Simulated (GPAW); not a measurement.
SiRu: equation of state with r2SCAN

SiRu:

```
CELL_PARAMETERS angstrom
2.91612 0.00000 0.00000
0.00000 2.91612 0.00000
0.00000 0.00000 2.91612
ATOMIC_POSITIONS crystal
Ru 0.00000 0.00000 0.00000
Si 0.50000 0.50000 0.50000
```

The cell comes from a database or a generator and needn't be the stable form of this composition.

```json
{
 "Program": "GPAW 26.7.0",
 "Task": "equation of state",
 "Functional": "r2SCAN",
 "Potentials or basis": "GPAW PAW data sets (gpaw-data 1.2.1)",
 "Cutoff": "600 eV",
 "Basis": "pw",
 "k mesh": "9 × 9 × 9",
 "Occupations": "fermi-dirac, width 0.05 eV",
 "Spin": "no spin polarisation"
}
```

```json
{"Equilibrium volume": "12.50 Å³/atom (rough: see the caveat)", "Bulk modulus": "274 GPa (rough)"}
```

Energy against volume, from the lowest point:
```tsv
volume (Å³/atom)	energy (meV/atom)
11.655	54.76
11.903	26.07
12.151	8.18
12.399	0.00
12.647	0.59
12.895	9.16
13.143	24.88
```

It took 3.6 min on 1 thread of Arm Neoverse V2 (shared host), peak memory 0.79 GiB.

Caveat: the PAW data sets were made with another functional, which shifts forces and pressure a little.
